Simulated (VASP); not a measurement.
# BaGaGeH (P3m1) in VASP: equation of state, part 2 of 2

VASP 6.6.1. Earlier steps stand in the parts before.

## (3) Equation of state, PBE, 20.26 Å³/atom (volume scaled by 0.96)

Input file INCAR:

```
PREC = Accurate
ENCUT = 520
EDIFF = 1E-7
ISMEAR = -1
SIGMA = 0.05
LREAL = False
LASPH = True
NELM = 80
ALGO = Normal
ISIF = 2
LWAVE = False
LCHARG = False
GGA = PE
NBANDS = 27
```

Input file KPOINTS:

```
regular mesh
0
Gamma
  7 7 5
```

Input file POSCAR:

```
BaGaGeH
1.0
    4.2758198460      0.0000000000      0.0000000000
   -2.1379099230      3.7029686087      0.0000000000
    0.0000000000      0.0000000000      5.1193630239
Ba Ge Ga H
1 1 1 1
Direct
    0.0000000000      0.0000000000      0.0000000000
    0.3333333333      0.6666666667      0.4437000000
    0.6666666667      0.3333333333      0.5432000000
    0.6666666667      0.3333333333      0.8730000000
```

Potentials or basis: VASP PAW PBE potentials, release 64 (Ba_sv, Ge_d, Ga_d, H).

Started as:

```bash
cat potpaw_PBE.64/Ba_sv/POTCAR potpaw_PBE.64/Ge_d/POTCAR potpaw_PBE.64/Ga_d/POTCAR potpaw_PBE.64/H/POTCAR > POTCAR
mpirun -np 1 vasp_std > vasp.out
```

Run time: 39 s. Hardware: 1 thread of AMD EPYC 9R45 (Zen 5), shared host; peak memory 0.21 GiB.

It converged, with:

```yaml
Free_energy: -14.5925 eV
Pressure: 4.2 GPa
Largest_force: 0.258 eV/Å
Band_gap_on_the_k_mesh: 0.69 eV, direct
```

Caveat: spin-orbit coupling is left out, which moves the levels of the heavy elements; an odd mesh through Γ misses points on the zone boundary, where band edges often lie.

## (4) Equation of state, PBE, 20.69 Å³/atom (volume scaled by 0.98)

Input file INCAR:

```
SYSTEM = BaGaGeH
PREC = Accurate
ENCUT = 520
EDIFF = 1E-7
ISMEAR = -1
SIGMA = 0.05
LREAL = .False.
LASPH = .True.
NELM = 80
ALGO = Normal
ISIF = 2
LWAVE = .False.
LCHARG = .False.
GGA = PE
NBANDS = 27
```

Input file KPOINTS:

```
Automatic mesh
0
Gamma
  7 7 5
  0 0 0
```

Input file POSCAR:

```
BaGaGeH
1.0
    4.3053091906      0.0000000000      0.0000000000
   -2.1526545953      3.7285071302      0.0000000000
    0.0000000000      0.0000000000      5.1546700915
Ba Ge Ga H
1 1 1 1
Direct
    0.0000000000      0.0000000000      0.0000000000
    0.3333333333      0.6666666667      0.4437000000
    0.6666666667      0.3333333333      0.5432000000
    0.6666666667      0.3333333333      0.8730000000
```

Potentials or basis: VASP PAW PBE potentials, release 64 (Ba_sv, Ge_d, Ga_d, H).

Started as:

```bash
cat potpaw_PBE.64/Ba_sv/POTCAR potpaw_PBE.64/Ge_d/POTCAR potpaw_PBE.64/Ga_d/POTCAR potpaw_PBE.64/H/POTCAR > POTCAR
mpirun -np 1 vasp_std > vasp.out
```

OUTCAR:

```text
SYSTEM = BaGaGeH
   PREC = Accurate
   ENCUT = 520
   EDIFF = 1E-7
   ISMEAR = -1
   LREAL = .False.
   LASPH = .True.
   NELM = 80
   ISIF = 2
   GGA = PE

 ion  position               nearest neighbor table
   1  0.000  0.000  0.000-   4 2.57   4 2.57   4 2.57   2 3.38   2 3.38   2 3.38   3 3.42   3 3.42
                             3 3.42   3 3.74   3 3.74   3 3.74   2 3.79   2 3.79   2 3.79
   2  0.333  0.667  0.444-   3 2.54   3 2.54   3 2.54   1 3.38   1 3.38   1 3.38   1 3.79   1 3.79
                             1 3.79
   3  0.667  0.333  0.543-   4 1.70   2 2.54   2 2.54   2 2.54   1 3.42   1 3.42   1 3.42   1 3.74
                             1 3.74   1 3.74
   4  0.667  0.333  0.873-   3 1.70   1 2.57   1 2.57   1 2.57

  LATTYP: Found a hexagonal cell.
 ALAT       =     4.3053091906
 C/A-ratio  =     1.1972822075

  Lattice vectors:

 A1 = (   4.3053091906,   0.0000000000,   0.0000000000)
 A2 = (  -2.1526545953,   3.7285071302,   0.0000000000)
 A3 = (   0.0000000000,   0.0000000000,   5.1546700915)

Analysis of symmetry for initial positions (statically):
=====================================================================
 Subroutine PRICEL returns:
 Original cell was already a primitive cell.

[... 182 lines left out ...]
 val. band max:        3.7148785319   @ k =   0.0000   0.0000   0.4000
 cond. band min:       4.3197300341   @ k =   0.0000   0.0000   0.4000
 fundamental gap:      0.6048515022
 Fermi energy:         4.0225873619

 k-point     1 :       0.0000    0.0000    0.0000
  band No.  band energies     occupation
      1     -23.6544      2.00000
      2     -19.8881      2.00000
      3     -19.8881      2.00000
      4     -19.8299      2.00000
      5     -19.8299      2.00000
      6     -19.8179      2.00000
[... 949 lines left out ...]
     26      10.0774      0.00000
     27      10.8249      0.00000

------------------------ aborting loop because EDIFF is reached ----------------------------------------

  FORCE on cell =-STRESS in cart. coord.  units (eV):
  Direction    XX          YY          ZZ          XY          YZ          ZX
  --------------------------------------------------------------------------------------
  -------------------------------------------------------------------------------------
  Total        1.5820253      1.5820253      1.3973820      0.0000000     -0.0000000      0.0000000
  in kB       30.6325954     30.6325954     27.0573672      0.0000000     -0.0000000      0.0000000
  external PRESSURE =      29.4408527 kB  Pullay stress =       0.0000000 kB

 VOLUME and BASIS-vectors are now :
 -----------------------------------------------------------------------------
  energy-cutoff  :      520.00
  volume of cell :       82.74
      direct lattice vectors                 reciprocal lattice vectors
     4.305309191  0.000000000  0.000000000     0.232271355  0.134101929  0.000000000
    -2.152654595  3.728507130  0.000000000     0.000000000  0.268203859  0.000000000
     0.000000000  0.000000000  5.154670091     0.000000000  0.000000000  0.193998836

 POSITION                                       TOTAL-FORCE (eV/Angst)
 -----------------------------------------------------------------------------------
      0.00000      0.00000      0.00000         0.000000      0.000000     -0.068058
     -0.00000      2.48567      2.28713        -0.000000     -0.000000     -0.011670
      2.15265      1.24284      2.80002         0.000000     -0.000000     -0.130351
      2.15265      1.24284      4.50003         0.000000      0.000000      0.210079
 -----------------------------------------------------------------------------------
    total drift:                                0.000004     -0.000002     -0.000249

  FREE ENERGIE OF THE ION-ELECTRON SYSTEM (eV)
  ---------------------------------------------------
  free  energy   TOTEN  =       -14.6304734438 eV

  energy  without entropy=      -14.6304150892  energy(sigma->0) =      -14.63044427
```

It took 43 s on 1 thread of AMD EPYC 9R45 (Zen 5), shared host; peak memory 0.21 GiB.

What came out:

* Free energy: -14.6305 eV
* Pressure: 2.9 GPa
* Largest force: 0.210 eV/Å
* Band gap on the k mesh: 0.60 eV, direct

Caveat: spin-orbit coupling is left out, which moves the levels of the heavy elements; an odd mesh through Γ misses points on the zone boundary, where band edges often lie.

## (5) Equation of state, PBE, 21.53 Å³/atom (volume scaled by 1.02)

Input file INCAR:

```
PREC = Accurate
ENCUT = 520
EDIFF = 1E-7
ISMEAR = -1
SIGMA = 0.05
LREAL = F
LASPH = T
NELM = 60
ALGO = Normal
ISIF = 2
LWAVE = F
LCHARG = F
GGA = PE
NBANDS = 27
```

Input file KPOINTS:

```
Automatic mesh
0
Gamma
  7 7 5
```

Input file POSCAR:

```
BaGaGeH
1.0
    4.3631054723      0.0000000000      0.0000000000
   -2.1815527362      3.7785601785      0.0000000000
    0.0000000000      0.0000000000      5.2238685513
Ba Ge Ga H
1 1 1 1
Direct
    0.0000000000      0.0000000000      0.0000000000
    0.3333333333      0.6666666667      0.4437000000
    0.6666666667      0.3333333333      0.5432000000
    0.6666666667      0.3333333333      0.8730000000
```

Started as:

```bash
cat potpaw_PBE.64/Ba_sv/POTCAR potpaw_PBE.64/Ge_d/POTCAR potpaw_PBE.64/Ga_d/POTCAR potpaw_PBE.64/H/POTCAR > POTCAR
mpirun -np 1 vasp_std > vasp.out
```

Wall time 40 s (1 thread of AMD EPYC 9R45 (Zen 5), shared host); peak memory 0.22 GiB.

The run converged. Its results:

```yaml
Free_energy: -14.6700 eV
Pressure: 0.8 GPa
Largest_force: 0.127 eV/Å
Band_gap_on_the_k_mesh: 0.46 eV, direct
```

Caveat: spin-orbit coupling is left out, which moves the levels of the heavy elements; an odd mesh through Γ misses points on the zone boundary, where band edges often lie.

## (6) Equation of state, PBE, 21.95 Å³/atom (volume scaled by 1.04)

Input file INCAR:

```
ALGO = Normal ; EDIFF = 1E-7
ENCUT = 520 ; GGA = PE
ISIF = 2 ; ISMEAR = -1
LASPH = T ; LCHARG = F
LREAL = F ; LWAVE = F
NBANDS = 27 ; NELM = 80
PREC = Accurate ; SIGMA = 0.05
```

Input file KPOINTS:

```
k-points
0
Gamma
  7 7 5
```

Input file POSCAR:

```
BaGaGeH
1.0
    4.3914381199      0.0000000000      0.0000000000
   -2.1957190600      3.8030969710      0.0000000000
    0.0000000000      0.0000000000      5.2577907261
Ba Ge Ga H
1 1 1 1
Direct
    0.0000000000      0.0000000000      0.0000000000
    0.3333333333      0.6666666667      0.4437000000
    0.6666666667      0.3333333333      0.5432000000
    0.6666666667      0.3333333333      0.8730000000
```

Potentials or basis: VASP PAW PBE potentials, release 64 (Ba_sv, Ge_d, Ga_d, H).

Started as:

```bash
cat potpaw_PBE.64/Ba_sv/POTCAR potpaw_PBE.64/Ge_d/POTCAR potpaw_PBE.64/Ga_d/POTCAR potpaw_PBE.64/H/POTCAR > POTCAR
mpirun -np 1 vasp_std > vasp.out
```

Wall time 50 s (1 thread of AMD EPYC 9R45 (Zen 5), shared host); peak memory 0.24 GiB.

The run converged. Its results:

| Property | Result |
| --- | --- |
| Free energy | -14.6739 eV |
| Pressure | -0.1 GPa |
| Largest force | 0.090 eV/Å |
| Band gap on the k mesh | 0.41 eV, direct |

Caveat: spin-orbit coupling is left out, which moves the levels of the heavy elements; an odd mesh through Γ misses points on the zone boundary, where band edges often lie.

## (7) Equation of state, PBE, 22.37 Å³/atom (volume scaled by 1.06)

Input file INCAR:

```
SYSTEM = BaGaGeH
PREC = Accurate ; ENCUT = 520
EDIFF = 1E-7 ; ISMEAR = -1
SIGMA = 0.05 ; LREAL = .False.
LASPH = .True. ; NELM = 100
ALGO = Normal ; ISIF = 2
LWAVE = .False. ; LCHARG = .False.
GGA = PE ; NBANDS = 27
```

Input file KPOINTS:

```
regular mesh
0
Gamma
  7 7 5
  0 0 0
```

Input file POSCAR:

```
BaGaGeH
1.0
    4.4194098175      0.0000000000      0.0000000000
   -2.2097049088      3.8273211717      0.0000000000
    0.0000000000      0.0000000000      5.2912807420
Ba Ge Ga H
1 1 1 1
Direct
    0.0000000000      0.0000000000      0.0000000000
    0.3333333333      0.6666666667      0.4437000000
    0.6666666667      0.3333333333      0.5432000000
    0.6666666667      0.3333333333      0.8730000000
```

Started as:

```bash
cat potpaw_PBE.64/Ba_sv/POTCAR potpaw_PBE.64/Ge_d/POTCAR potpaw_PBE.64/Ga_d/POTCAR potpaw_PBE.64/H/POTCAR > POTCAR
mpirun -np 1 vasp_std > vasp.out
```

It took 49 s on 1 thread of AMD EPYC 9R45 (Zen 5), shared host; peak memory 0.24 GiB.

Results (log left out):

| Quantity | Value |
| --- | --- |
| Free energy | -14.6688 eV |
| Pressure | -0.9 GPa |
| Largest force | 0.065 eV/Å |
| Band gap on the k mesh | 0.36 eV, direct |

Caveat: spin-orbit coupling is left out, which moves the levels of the heavy elements; an odd mesh through Γ misses points on the zone boundary, where band edges often lie.

## (8) Equation of state, PBE

This step only gathers the single runs of the series.

Results:

```yaml
Equilibrium_volume: 21.92 Å³/atom
Bulk_modulus_at_fixed_shape_and_positions: 45 GPa
Pressure_derivative_of_the_bulk_modulus: 4.6
```

Energy against volume, from the lowest point:
```csv
volume (Å³/atom),energy (meV/atom)
19.842,33.37
20.264,20.35
20.686,10.85
21.108,4.50
21.531,0.98
21.953,0.00
22.375,1.27
```

Caveat: the cell was scaled at fixed shape and fractional positions, which overstates the stiffness of a crystal with free parameters, most of all of layers and chains.
